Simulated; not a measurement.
Structure: ZnGa2S4 (I-42m) from a database of computed structures, at its r2SCAN minimum. The symmetry is I-42m (No. 121, tetragonal); conventional cell a = 5.192 Å, c = 10.798 Å, 20.79 Å³ an atom. Zn has 4 S at 2.33 Å; Ga has 4 S at 2.29 Å; S has 2 Ga at 2.29 Å and 1 Zn at 2.33 Å.

```cif
data_structure
_symmetry_space_group_name_H-M 'I-42m'
_symmetry_Int_Tables_number 121
_cell_length_a 5.1917
_cell_length_b 5.1917
_cell_length_c 10.7981
_cell_angle_alpha 90.000
_cell_angle_beta 90.000
_cell_angle_gamma 90.000
_cell_volume 291.05
loop_
_atom_site_label
_atom_site_type_symbol
_atom_site_symmetry_multiplicity
_atom_site_Wyckoff_symbol
_atom_site_fract_x
_atom_site_fract_y
_atom_site_fract_z
_atom_site_occupancy
Zn1 Zn 2 b 0.50000 0.50000 0.00000 1
Ga1 Ga 4 d 0.00000 0.50000 0.25000 1
S1 S 8 i 0.73914 0.73914 0.37703 1
```

3 runs of a plane-wave code on this cell differ in the functional (and in the settings that go with it). Levels are in eV from each run's valence top; v1 is the last filled band, c1 the first empty one.

Run A, mean stress 0.0 GPa (compression positive):

| point | v4 | v3 | v2 | v1 | c1 | c2 |
| --- | --- | --- | --- | --- | --- | --- |
| Γ | -2.38 | -0.24 | 0.00 | 0.00 | 2.49 | 3.38 |
| X | -1.48 | -0.77 | -0.24 | -0.18 | 2.74 | 4.08 |
| P | -1.60 | -1.51 | -0.21 | -0.21 | 3.46 | 3.46 |
| N | -1.62 | -1.11 | -0.96 | -0.88 | 4.59 | 4.65 |
| M | -2.03 | -1.59 | -0.68 | -0.68 | 3.17 | 3.52 |
| S | -1.88 | -1.38 | -0.79 | -0.74 | 3.96 | 4.60 |

Run B, mean stress +0.7 GPa (compression positive):

| point | v4 | v3 | v2 | v1 | c1 | c2 |
| --- | --- | --- | --- | --- | --- | --- |
| Γ | -2.42 | -0.22 | 0.00 | 0.00 | 3.13 | 4.00 |
| X | -1.50 | -0.80 | -0.28 | -0.22 | 3.43 | 4.84 |
| P | -1.59 | -1.58 | -0.25 | -0.25 | 4.18 | 4.18 |
| N | -1.68 | -1.18 | -1.00 | -0.90 | 5.41 | 5.47 |
| M | -2.04 | -1.69 | -0.72 | -0.72 | 3.90 | 4.13 |
| S | -1.94 | -1.44 | -0.81 | -0.78 | 4.70 | 5.39 |

Run C, mean stress +0.5 GPa (compression positive):

| point | v4 | v3 | v2 | v1 | c1 | c2 |
| --- | --- | --- | --- | --- | --- | --- |
| Γ | -2.44 | -0.22 | 0.00 | 0.00 | 3.80 | 4.70 |
| X | -1.51 | -0.81 | -0.30 | -0.24 | 4.13 | 5.56 |
| P | -1.61 | -1.59 | -0.26 | -0.26 | 4.89 | 4.89 |
| N | -1.71 | -1.21 | -1.02 | -0.92 | 6.14 | 6.19 |
| M | -2.05 | -1.71 | -0.74 | -0.74 | 4.61 | 4.83 |
| S | -1.96 | -1.47 | -0.83 | -0.79 | 5.41 | 6.11 |

Problem. Match the runs to r2SCAN, HSE06, PBE0.

Solution. A is r2SCAN, B is HSE06, C is PBE0. In order of the gap: r2SCAN 2.49, HSE06 3.13, PBE0 3.80 eV. The stress vanishes for r2SCAN, which relaxed the cell.

Spin-unpolarised throughout; all numbers are computed.

The runs are scalar-relativistic, without spin-orbit coupling.

The program warns that its thresholds are loose for a hybrid's stress.

The meshes of the hybrids are coarse, so their gaps aren't converged to the digits shown.

Wall-clock times with 7 atoms in the input: PBE band structure, 16 s; PBE relaxation, 20 s; r2SCAN single point, 25 s; r2SCAN relaxation, 45 s; HSE06 single point, 2.3 min; PBE0 single point, 2.4 min. They ran on 4 threads of Arm Neoverse V1. Launch command: `dft run input.yaml --threads 4 --pin off --max-ram 5529MiB --backend cpu --events-out ev --progress --plain --runs-dir out`. This isn't a like-for-like benchmark. The hosts were shared, so the times are rough. The program was a development build.
